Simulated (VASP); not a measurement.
# MgTe, relaxation of the cell: which settings are enough?

MgTe, P1 (no. 1), 4 atoms in the cell. RPBE, relaxation of the cell; PAW potentials Te, Mg (PBE set). VASP 6.6.1.

Wanted: cell lengths a, b, c within 0.2 %; volume within 0.4 %.

Cell lengths a, b, c: deviations are given in % of the longest one.

The series start from Relaxations run in a row: 2; Cutoff ENCUT (eV): 300; Force threshold EDIFFG (eV/Å): -0.01; Relaxation method: conjugate gradient, POTIM 0.5; Precision mode: Accurate. Each series keeps the choices made before it, and each single choice may use up half of a tolerance. Times cover all steps of a run.

## Relaxations run in a row

| Relaxations run in a row | Cell lengths a, b, c, largest deviation against the largest value | Volume (Å³/atom) | Time (s) |
|---|---|---|---|
| 1 | 0 % | 35.61 | 37 |
| 2 | 0 % | 35.61 | 46 |
| 3 (reference) | 0 % | 35.61 | 47 |

Chosen: 1, the loosest value from which every tighter one stays within half of the tolerance.

## Cutoff ENCUT (eV)

| Cutoff ENCUT (eV) | Cell lengths a, b, c, largest deviation against the largest value | Volume (Å³/atom) | Time (s) |
|---|---|---|---|
| 200 | 0.062 % | 35.56 | 22 |
| 250 | 0.014 % | 35.6 | 26 |
| 300 | 0.00053 % | 35.61 | 37 |
| 350 | 0.0028 % | 35.61 | 40 |
| 400 (reference) | 0 % | 35.61 | 48 |

Chosen: 200.

## Force threshold EDIFFG (eV/Å)

| Force threshold EDIFFG (eV/Å) | Cell lengths a, b, c, largest deviation against the largest value | Volume (Å³/atom) | Time (s) |
|---|---|---|---|
| -0.05 | 0.5 % | 35.5 | 16 |
| -0.02 | 0.04 % | 35.56 | 20 |
| -0.01 | 0.051 % | 35.56 | 22 |
| -0.005 | 0.029 % | 35.57 | 37 |
| -0.002 (reference) | 0 % | 35.56 | 43 |

Chosen: -0.02.

## Relaxation method

| Relaxation method | Cell lengths a, b, c, largest deviation against the largest value | Volume (Å³/atom) |
|---|---|---|
| conjugate gradient, POTIM 0.5 | 0 % | 35.56 |
| conjugate gradient, POTIM 0.2 | 0.0098 % | 35.56 |
| conjugate gradient, POTIM 1.0 | 0.0096 % | 35.56 |
| quasi-Newton, POTIM 0.5 | 0.18 % | 35.56 |
| quasi-Newton, POTIM 0.5, at least 5 electronic steps | 0.18 % | 35.56 |
| velocity quench, POTIM 0.1 | 0.017 % | 35.54 |

Chosen: conjugate gradient, POTIM 0.5.

## Precision mode

| Precision mode | Cell lengths a, b, c, largest deviation against the largest value | Volume (Å³/atom) |
|---|---|---|
| Accurate | 0 % | 35.56 |
| Normal | 0.0004 % | 35.56 |
| High | 0.0016 % | 35.56 |

Chosen: Normal; it ran faster than the first row here, though the host's load varied.

## All choices together

| Input | Cell lengths a, b, c, largest deviation against the largest value | Volume (Å³/atom) |
|---|---|---|
| EDIFF and PREC left to the program (naive) | 0.055 % | 35.62 |
| chosen settings | 0.073 % | 35.56 |
| reference settings throughout | 0 % | 35.62 |

The tolerance is met.

Values of the reference run: Cell lengths a, b, c: 4.66, 4.66, 7.575 Å.

## The input

INCAR.step1:
```
  PREC = Normal
  ENCUT = 200
  EDIFF = 1E-7
  ISMEAR = 0
  SIGMA = 0.05
  LREAL = F
  LASPH = T
  NELM = 100
  ALGO = Normal
  LWAVE = F
  LCHARG = F
  GGA = RP
  IBRION = 2
  NSW = 60
  ISIF = 3
  EDIFFG = -0.02
  POTIM = 0.5
  ISYM = 0
  KPAR = 4
```

INCAR.step2, as INCAR.step1 but for:
```
- IBRION = 2
- NSW = 60
- ISIF = 3
- EDIFFG = -0.02
- POTIM = 0.5
+ NSW = 0
+ ISIF = 2
```

KPOINTS:
```
k-points
0
Gamma
  5 5 3
```

POSCAR.step1:
```
MgTe
1.0
    4.6277620000     -0.0133150000     -0.0057110000
   -2.3254130000      4.0412270000      0.0274610000
   -0.0092610000      0.0460750000      7.5064590000
Te Mg
2 2
Direct
    0.6726660000      0.3354350000      0.8845670000
    0.3270670000      0.6695090000      0.3851150000
    0.6648380000      0.3333070000      0.4997280000
    0.3354290000      0.6617490000      0.0005890000
```

POSCAR.step2:
```
MgTe
1.0
    4.6561165594      0.0043996387      0.0001236216
   -2.3242351144      4.0333746780     -0.0014170798
    0.0004355457     -0.0022593976      7.5697635717
Te Mg
2 2
Direct
    0.6699161221      0.3319905085      0.8809021485
    0.3300601672      0.6676950482      0.3808032478
    0.6636714643      0.3346063359      0.5042058856
    0.3363522465      0.6657081074      0.0040877182
```

Commands (each step's output is kept before the next begins):
```
cat potpaw_PBE.64/Te/POTCAR potpaw_PBE.64/Mg/POTCAR > POTCAR
cp INCAR.step1 INCAR
cp POSCAR.step1 POSCAR
mpirun -np 4 vasp_std > vasp.out
cp CONTCAR POSCAR
cp INCAR.step2 INCAR
cp POSCAR.step2 POSCAR
mpirun -np 4 vasp_std > vasp.out
```

The naive input happens to agree within the tolerance here, in 32 s.

Limits: the start was distorted on purpose (volume up by 6 %, random strain, atoms moved at random), so the space group given is the start's and not the crystal's.

The chosen input took VASP 6.6.1 13 s on 4 cores (AMD EPYC 9R45 (Zen 5)), a shared host.

## An input that fails: cell kept fixed (ISIF = 2) though it was to relax

It runs to its end, but against the unchanged starting input it is off by 0.91 % in the cell lengths a, b, c, 1.6 % in the volume.

Changes against the starting input:
```
(steps 1 and 2)
- ISIF = 3
+ ISIF = 2
(POSCAR.step3)
-    4.6584053568      0.0047014255      0.0008098729
-   -2.3251175319      4.0342493051     -0.0022822163
-    0.0015501546     -0.0032426920      7.5757938537
+    4.6277620000     -0.0133150000     -0.0057110000
+   -2.3254130000      4.0412270000      0.0274610000
+   -0.0092610000      0.0460750000      7.5064590000
-    0.6696639944      0.3320855666      0.8807993430
-    0.3302664557      0.6676639154      0.3807519435
-    0.6638500517      0.3344820651      0.5042620405
-    0.3362194981      0.6657684530      0.0041856730
+    0.6645656928      0.3325545792      0.8814373137
+    0.3360113963      0.6696426315      0.3813401992
+    0.6665904749      0.3323650429      0.5036836296
+    0.3328324360      0.6654377464      0.0035378575
```
